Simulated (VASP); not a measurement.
Runs of VASP 6.6.1 on Al2O3. It takes space group R-3 (No. 148, trigonal). The conventional cell has a = 4.798 Å, b = 4.798 Å, c = 13.388 Å, α = 90.00°, β = 90.00°, γ = 120.00°. Around Al (site symmetry 3) lie 6 O at 1.83 to 2.00 Å. Al (site symmetry -3) has 6 O at 1.92 Å as nearest neighbours. Around Al (site symmetry -3) lie 6 O at 1.91 Å. Around O (site symmetry 1) lie 4 Al at 1.83 to 2.00 Å. Measurements of this composition are mostly on another form, of space group No. 167.

```csv
level,potentials or basis,gap on the mesh (eV),pressure (GPa),largest force (eV/Å)
revPBE,"VASP PAW PBE potentials, release 64 (Al, O)",(a),-,-
r2SCAN,"VASP PAW PBE potentials, release 64 (Al, O)",6.95,0.4,0.02
BLYP,"VASP PAW PBE potentials, release 64 (Al, O)",6.30,-,-
AM05,"VASP PAW PBE potentials, release 64 (Al, O)",6.08,-,-
LDA,"VASP PAW LDA potentials, release 64 (Al, O)",5.99,-,-
TPSS,"VASP PAW PBE potentials, release 64 (Al, O)",6.22,5.1,0.19
PBE,"VASP PAW PBE potentials, release 64 (Al, O)",6.07,-,-
RPBE,"VASP PAW PBE potentials, release 64 (Al, O)",(b),-,-
```

Alike in all rows: task band structure; no spin polarisation; cell as given; k mesh 5 × 5 × 5; cutoff (eV) 520; smearing fermi-dirac 0.05 eV.

Q: Fill in the values left out.

A: (a) 6.17; (b) 6.19.

Caveats: the PAW data sets were made with another functional, which shifts forces and pressure a little (some runs).

Timing: 8 timed runs behind this (inputs of 10 atoms) took 3.7 to 14 min of wall time each (median 4.2 min), on one MPI rank of Intel Xeon Platinum 8375C (Ice Lake). Of these: PBE band structure, 3.7 min; RPBE band structure, 3.9 min; BLYP band structure, 4.9 min; r2SCAN band structure, 14 min. The times give a sense of scale, and aren't a controlled comparison. The hosts were shared with other jobs.
